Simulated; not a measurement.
# Li2CaSiO4 (database structure, charge +1): how the settings move a single-point run

Aim: see which settings change the result for Li2CaSiO4 (database structure, charge +1), by how much, and at what cost.

Computed with an electronic-structure code (reference: DFT r2SCAN, plane waves, PAW, scalar-relativistic, no spin polarisation, unless a step's input says otherwise).

1 further run of the same task is left out (it didn't finish).

**1. The system as given**

The structure is tetragonal, space group I-42m (No. 121). Conventional cell: a = 5.119 Å, b = 5.119 Å, c = 6.579 Å, α = 90.00°, β = 90.00°, γ = 90.00°. Around Si (site symmetry -42m) lie 4 O at 1.66 Å. Ca (site symmetry -42m) has 8 O at 2.44 to 2.72 Å as nearest neighbours. O (site symmetry m) has 1 Si at 1.66 Å and 2 Li at 1.99 Å as nearest neighbours. Li (site symmetry -4) has 4 O at 1.99 Å as nearest neighbours.

As a file:

```
Si Ca O Li
1.0
    -2.55968    2.55968    3.28950
     2.55968   -2.55968    3.28950
     2.55968    2.55968   -3.28950
Si Ca O Li
1 1 4 2
Direct
  0.00000 0.00000 0.00000
  0.50000 0.50000 0.00000
  0.33100 0.33100 0.37800
  0.66900 0.04700 0.00000
  0.95300 0.95300 0.62200
  0.04700 0.66900 0.00000
  0.75000 0.25000 0.50000
  0.25000 0.75000 0.50000
```

**2. Baseline**

Contents of input.yaml:

```yaml
crystal:
  lattice:
    - [-2.559684, 2.559684, 3.2895]
    - [2.559684, -2.559684, 3.2895]
    - [2.559684, 2.559684, -3.2895]
  atoms:
    - { symbol: Si, position: [0.0, 0.0, 0.0] }
    - { symbol: Ca, position: [0.5, 0.5, 0.0] }
    - { symbol: O, position: [0.331, 0.331, 0.378] }
    - { symbol: O, position: [0.669, 0.047, 0.0] }
    - { symbol: O, position: [0.953, 0.953, 0.622] }
    - { symbol: O, position: [0.047, 0.669, 0.0] }
    - { symbol: Li, position: [0.75, 0.25, 0.5] }
    - { symbol: Li, position: [0.25, 0.75, 0.5] }
  symmetry: { tolerance: 0.0003 }
kpoints:
  mp_grid: { grid: [5, 5, 5], shift: [0, 0, 0] }
magnetization:
  spin_polarized: false
scf:
  occupations: { method: fermi_dirac, width: 0.0999 }
hamiltonian:
  pseudopotentials: { kind: paw }
  xc: r2scan
total_charge: 1
basis:
  ecutwfc: 500
output:
  forces: true
  stress: true
  eigenvalues: true
  write_density: true
  write_potential: true
  elf: true
  volumetric_format: npy
```

Started as:

```
> dft run input.yaml --threads 1 --pin off --max-ram 2560MiB --backend cpu --events-out ev --progress --plain --runs-dir out
```

Output (excerpt; [...] marks lines left out):

```text
Warning: RAYON_NUM_THREADS=1 ignored (pool sized by the plan → 1); use --threads N
[...]
Pseudopotentials: kind: paw
Pseudopotential: Si, paw, valence charge 4, recommended cutoff 500 eV (meta_gga), Si.paw
Pseudopotential: Ca, paw, valence charge 10, recommended cutoff 500 eV (meta_gga), Ca.paw
Pseudopotential: O, paw, valence charge 6, recommended cutoff 500 eV (meta_gga), O.paw
Pseudopotential: Li, paw, valence charge 3, recommended cutoff 500 eV (meta_gga), Li.paw
Functional definition: r2SCAN
[...]
Crystal: 8 atoms, lattice volume = 86.211 Å³
Basis set: ecut = 500 eV, 2179 PW (Γ), exchange–correlation on 144×144×144 points (64 copies of the dense FFT grid, shifted against one another)
Bands: 30, of which v1, the nominal top of the filled ones, is band 22 counted from 1 (21 counted from 0)
Symmetry: 8 space group operations
Space group: I-42m (ITA 121), of the structure as read, at distance tolerance 1.3e-3 Å
k-points: 18 of 125 (time reversal used)
[...]
SCF iter   1: F=—  HF=-5162.606190 eV  |F-HF|=—  |Δ(HF+E_count)|=         —  Δρ=3.71e-2  dr2=8.62e-1  dr2_τ=3.66e-1  ethr=1.77e-3  ⟨swp⟩=12.5  Hψ=3513  notcnv=0
[...]
SCF iter   8: F=-5162.538573 eV  HF=-5162.538573 eV  |F-HF|=8.47e-9  |Δ(HF+E_count)|=   2.57e-7  Δρ=5.20e-6  dr2=2.67e-8  dr2_τ=2.71e-9  ethr=2.33e-10  ⟨swp⟩=14.6  Hψ=3793  notcnv=0
[...]
SCF converged after 8 iterations
Free energy (F): -5162.538573 eV
[...]
E sigma→0 (E₀):  -5162.448454 eV
Entropy (-TS):   -0.180239 eV (-22.530 meV/atom)
Fermi energy:    4.059156 eV
[...]
--- Forces (eV/Å), atoms counted from 1 ---
  atom   1  Si    -0.00000000     0.00000000    -0.00000000
  atom   2  Ca     0.00000000     0.00000000     0.00000000
  atom   3  O     -0.26005388    -0.26005388    -0.28265815
  atom   4  O     -0.26005388     0.26005388     0.28265815
  atom   5  O      0.26005388     0.26005388    -0.28265815
  atom   6  O      0.26005388    -0.26005388     0.28265815
  atom   7  Li     0.00000000     0.00000000    -0.00000000
  atom   8  Li     0.00000000     0.00000000    -0.00000000
[...]
--- Stress (GPa, compression-positive) ---
        7.642415       0.000000       0.000000
       -0.000000       7.642415       0.000000
        0.000000       0.000000       7.254557
  P = ⅓ Tr σ = 7.5131 GPa (75.131 kbar)
--- Band table (eV; the first three rows and the last of 18) ---
[...]
```

Wall time 14 s (1 thread of Arm Neoverse V2, shared host); peak memory 0.51 GiB.

**3. Variant: mp_grid.shift [0.5, 0.5, 0.5], preconditioner none**

input.yaml, as its differences from that of step 2:

```diff
@@ -16,3 +16,3 @@
 kpoints:
-  mp_grid: { grid: [5, 5, 5], shift: [0, 0, 0] }
+  mp_grid: { grid: [5, 5, 5], shift: [0.5, 0.5, 0.5] }
 magnetization:
@@ -21,2 +21,3 @@
   occupations: { method: fermi_dirac, width: 0.0999 }
+  mixing: { preconditioner: none }
 hamiltonian:
@@ -31,5 +32 @@
   eigenvalues: true
-  write_density: true
-  write_potential: true
-  elf: true
-  volumetric_format: npy
```

Started as:

```
> dft run input.yaml --threads 1 --pin off --max-ram 2560MiB --backend cpu --events-out ev --progress --plain --runs-dir out
```

Output (excerpt; [...] marks lines left out):

```text
Warning: RAYON_NUM_THREADS=1 ignored (pool sized by the plan → 1); use --threads N
[...]
Pseudopotentials: kind: paw
Pseudopotential: Si, paw, valence charge 4, recommended cutoff 500 eV (meta_gga), Si.paw
Pseudopotential: Ca, paw, valence charge 10, recommended cutoff 500 eV (meta_gga), Ca.paw
Pseudopotential: O, paw, valence charge 6, recommended cutoff 500 eV (meta_gga), O.paw
Pseudopotential: Li, paw, valence charge 3, recommended cutoff 500 eV (meta_gga), Li.paw
Functional definition: r2SCAN
[...]
Crystal: 8 atoms, lattice volume = 86.211 Å³
Basis set: ecut = 500 eV, 2179 PW (Γ), exchange–correlation on 144×144×144 points (64 copies of the dense FFT grid, shifted against one another)
Bands: 30, of which v1, the nominal top of the filled ones, is band 22 counted from 1 (21 counted from 0)
Symmetry: 8 space group operations
[...]
SCF converged after 7 iterations
Free energy (F): -5162.537685 eV
[...]
E sigma→0 (E₀):  -5162.446782 eV
Entropy (-TS):   -0.181805 eV (-22.726 meV/atom)
Fermi energy:    4.057421 eV
[...]
--- Forces (eV/Å), atoms counted from 1 ---
  atom   1  Si    -0.00000000     0.00000000     0.00000000
  atom   2  Ca     0.00000000     0.00000000     0.00000000
  atom   3  O     -0.26040668    -0.26040668    -0.28324717
  atom   4  O     -0.26040668     0.26040668     0.28324717
  atom   5  O      0.26040668     0.26040668    -0.28324717
  atom   6  O      0.26040668    -0.26040668     0.28324717
  atom   7  Li     0.00000000    -0.00000000    -0.00000000
  atom   8  Li     0.00000000     0.00000000    -0.00000000
[...]
--- Stress (GPa, compression-positive) ---
        7.647333      -0.000000       0.000000
       -0.000000       7.647333       0.000000
        0.000000       0.000000       7.270032
  P = ⅓ Tr σ = 7.5216 GPa (75.216 kbar)
--- Band table (eV; the first three rows and the last of 18) ---
[...]
```

It took 11 s on 1 thread of Arm Neoverse V2, shared host; peak memory 0.51 GiB.

Changing the k-point mesh and mixing leaves the energy as it was (+0.1 meV/atom).

**4. The same system, input altered**

input.yaml, as its differences from that of step 2:

```diff
@@ -21,2 +21,3 @@
   occupations: { method: fermi_dirac, width: 0.0999 }
+  convergence: { dr2_threshold: 0.0001 }
 hamiltonian:
@@ -26,3 +27,3 @@
 basis:
-  ecutwfc: 500
+  ecutwfc: "400 eV"
 output:
@@ -35 +36,2 @@
   volumetric_format: npy
+accuracy: low
```

Started as:

```
> dft run input.yaml --threads 1 --pin off --max-ram 2560MiB --backend cpu --events-out ev --progress --plain --runs-dir out
```

Output (excerpt; [...] marks lines left out):

```text
Warning: basis.ecutwfc = 400 eV is below the records' recommended 500 eV, and the density's cutoff is lower with it unless basis.ecutrho_ratio is high enough to keep the records' density cutoff: compare with a run at a higher cutoff
Warning: scf.convergence.dr2_threshold = 1e-4 eV is looser than this run's default, which is 1e-7 eV or tighter. The error in the forces grows as the threshold's square root, so leave the key out unless less accurate forces are enough
Warning: output.stress: scf.convergence.dr2_threshold = 1e-4 eV is looser than the 8e-10 eV advised for a printed stress (1e-10 eV for each atom of the cell: 8). What an SCF threshold leaves in a stress goes as its square root, and in the free energy as the threshold itself, and one [...]
settings of this run that can trade accuracy for cost: accuracy: low. Do not mix this run's numbers with those of runs without the same settings; the input reference describes each key
Warning: RAYON_NUM_THREADS=1 ignored (pool sized by the plan → 1); use --threads N
[...]
Pseudopotentials: kind: paw
Pseudopotential: Si, paw, valence charge 4, recommended cutoff 500 eV (meta_gga), Si.paw
Pseudopotential: Ca, paw, valence charge 10, recommended cutoff 500 eV (meta_gga), Ca.paw
[...]
SCF iter   1: F=—  HF=-5162.559255 eV  |F-HF|=—  |Δ(HF+E_count)|=         —  Δρ=3.68e-2  dr2=8.54e-1  dr2_τ=3.70e-1  ethr=1.77e-3  ⟨swp⟩=12.4  Hψ=3469  notcnv=0
[...]
SCF iter   6: F=-5162.499151 eV  HF=-5162.499152 eV  |F-HF|=2.21e-7  |Δ(HF+E_count)|=   1.11e-8  Δρ=1.06e-4  dr2=1.37e-5  dr2_τ=4.43e-7  ethr=2.33e-7  ⟨swp⟩=14.1  Hψ=4570  notcnv=0
[...]
SCF converged after 6 iterations
Free energy (F): -5162.499151 eV
[...]
E sigma→0 (E₀):  -5162.409048 eV
Entropy (-TS):   -0.180206 eV (-22.526 meV/atom)
Fermi energy:    4.058934 eV
[...]
--- Forces (eV/Å), atoms counted from 1 ---
  atom   1  Si    -0.00000000     0.00000000     0.00000000
  atom   2  Ca     0.00000000     0.00000000     0.00000000
  atom   3  O     -0.26056234    -0.26056234    -0.28386530
  atom   4  O     -0.26056234     0.26056234     0.28386530
  atom   5  O      0.26056234     0.26056234    -0.28386530
  atom   6  O      0.26056234    -0.26056234     0.28386530
  atom   7  Li    -0.00000000     0.00000000    -0.00000000
  atom   8  Li     0.00000000     0.00000000     0.00000000
[...]
--- Stress (GPa, compression-positive) ---
        7.621041      -0.000000      -0.000000
       -0.000000       7.621041       0.000000
       -0.000000       0.000000       7.197071
  P = ⅓ Tr σ = 7.4797 GPa (74.797 kbar)
--- Band table (eV; the first three rows and the last of 18) ---
[...]
settings of this run that can trade accuracy for cost: accuracy: low. Do not mix this run's numbers with those of runs without the same settings; the input reference describes each key
```

It took 10 s on 1 thread of Arm Neoverse V2, shared host; peak memory 0.36 GiB.

**5. Can this result be trusted?**

This run ends as converged, with warnings (cutoff below recommended, force scf threshold loose, stress scf threshold loose). Its log warns: «basis.ecutwfc = 400 eV is below the records' recommended 500 eV ...»

In the input, scf.convergence.dr2_threshold is 0.0001. With so loose a criterion, "converged" says little: forces and stress carry the leftover error to first order.

The way back: delete scf.convergence.dr2_threshold (the default then holds).

Changing the convergence setting, cutoff and accuracy level moves the energy by +4.9 meV/atom. The log warns that the cutoff is under what these potentials recommend, so the shift holds truncation error.

**6. Changed: mixing.algorithm msr1, mixing.beta 0.1, xc pbesol, ecutwfc 350 eV**

input.yaml, as its differences from that of step 2:

```diff
@@ -21,8 +21,9 @@
   occupations: { method: fermi_dirac, width: 0.0999 }
+  mixing: { algorithm: msr1, beta: 0.1 }
 hamiltonian:
   pseudopotentials: { kind: paw }
-  xc: r2scan
+  xc: pbesol
 total_charge: 1
 basis:
-  ecutwfc: 500
+  ecutwfc: "350 eV"
 output:
@@ -31,5 +32 @@
   eigenvalues: true
-  write_density: true
-  write_potential: true
-  elf: true
-  volumetric_format: npy
```

Started as:

```
> dft run input.yaml --threads 1 --pin off --max-ram 2560MiB --backend cpu --events-out ev --progress --plain --runs-dir out
```

Output (excerpt; [...] marks lines left out):

```text
Warning: basis.ecutwfc = 350 eV is below the records' recommended 420 eV, and the density's cutoff is lower with it unless basis.ecutrho_ratio is high enough to keep the records' density cutoff: compare with a run at a higher cutoff
Warning: RAYON_NUM_THREADS=1 ignored (pool sized by the plan → 1); use --threads N
[...]
Pseudopotentials: kind: paw
Pseudopotential: Si, paw, valence charge 4, recommended cutoff 420 eV (normal), Si.paw
Pseudopotential: Ca, paw, valence charge 10, recommended cutoff 420 eV (normal), Ca.paw
Pseudopotential: O, paw, valence charge 6, recommended cutoff 420 eV (normal), O.paw
Pseudopotential: Li, paw, valence charge 3, recommended cutoff 420 eV (normal), Li.paw
Functional definition: PBEsol
[...]
Crystal: 8 atoms, lattice volume = 86.211 Å³
Basis set: ecut = 350 eV, 1291 PW (Γ), exchange–correlation on 60×60×60 points (8 copies of the dense FFT grid, shifted against one another)
[...]
SCF iter   9: F=-5080.605969 eV  HF=-5080.605969 eV  |F-HF|=1.78e-8  |Δ(HF+E_count)|=   4.37e-7  Δρ=5.23e-6  dr2=2.88e-8  ethr=2.33e-10  ⟨swp⟩=10.3  Hψ=2494  notcnv=0
[...]
SCF converged after 9 iterations
Free energy (F): -5080.605969 eV
[...]
E sigma→0 (E₀):  -5080.515660 eV
Entropy (-TS):   -0.180617 eV (-22.577 meV/atom)
Fermi energy:    4.341490 eV
[...]
--- Forces (eV/Å), atoms counted from 1 ---
  atom   1  Si    -0.00000000     0.00000000     0.00000000
  atom   2  Ca     0.00000000    -0.00000000    -0.00000000
  atom   3  O     -0.05295209    -0.05295209    -0.12385546
  atom   4  O     -0.05295209     0.05295209     0.12385546
  atom   5  O      0.05295209     0.05295209    -0.12385546
  atom   6  O      0.05295209    -0.05295209     0.12385546
  atom   7  Li     0.00000000     0.00000000     0.00000000
  atom   8  Li     0.00000000     0.00000000     0.00000000
[...]
--- Stress (GPa, compression-positive) ---
        8.334901       0.000000      -0.000000
       -0.000000       8.334901       0.000000
        0.000000       0.000000       7.926697
  P = ⅓ Tr σ = 8.1988 GPa (81.988 kbar)
--- Band table (eV; the first three rows and the last of 18) ---
[...]
```

Wall time 4.1 s (1 thread of Arm Neoverse V2, shared host); peak memory 0.3 GiB.

After a change of functional the difference of the totals has no physical meaning; the pressure goes from 7.5 to 8.2 GPa and the largest force goes from 0.46 to 0.14 eV/Å. The cutoff changed too. The cutoff is under what these potentials recommend, as the log warns, so basis error is mixed in.

**7. Side by side**

| run | ending | energy change | pressure (GPa) | gap (eV) | force (eV/Å) | cycles | time |
| --- | --- | --- | --- | --- | --- | --- | --- |
| reference | converged | 0 | 7.5 | 0.00 | 0.46 | 8 | 14 s |
| 1: mp_grid.shift [0.5, 0.5, 0.5], preconditioner none | converged | +0.1 meV/atom | 7.5 | 0.00 | 0.46 | 7 | 11 s |
| 2: dr2_threshold 0.0001, ecutwfc 400 eV, accuracy low | converged | +4.9 meV/atom | 7.5 | 0.00 | 0.47 | 6 | 10 s |
| 3: mixing.algorithm msr1, mixing.beta 0.1, xc pbesol, ecutwfc 350 eV | converged | not comparable | 8.2 | 0.00 | 0.14 | 9 | 4.1 s |

Times don't compare one to one where runs were asked for different outputs or read a saved state (see the inputs); cycles may leave out searches for a lower state.

Residual by cycle in the longest SCF loop of each run; runs are numbered as in the table. The quantity is the density residual dr2, in eV.

```
cycle  reference   run 1    run 2    run 3
    1      0.862   0.863    0.854    0.479
    2      0.156  0.0636    0.157    0.383
    3     0.0265  0.0122   0.0258   0.0461
    4     0.0026  0.0016  0.00258   0.0168
    5     2.2e-4  7.7e-5   2.2e-4  0.00436
    6     1.4e-5  1.0e-6   1.4e-5   4.0e-4
    7     6.6e-7  4.9e-8        -   1.8e-5
    8     2.7e-8       -        -   5.9e-7
    9          -       -        -   2.9e-8
```

**Reading.** Of the converged runs whose energies compare with the reference's, «dr2_threshold 0.0001, ecutwfc 400 eV, accuracy low» moves the energy most (+4.9 meV/atom) and «mp_grid.shift [0.5, 0.5, 0.5], preconditioner none» least (+0.1 meV/atom). Runs 2 and 3 ran under the cutoff that the potentials recommend, as the log warns, so basis error is mixed into their values.

Caveats on the reference run: it is run without spin, though an odd electron count or open d shells could carry moments; its mesh is coarse for a cell with so small a gap or none; the charged cell sits in a uniform background, which enters energy and pressure.
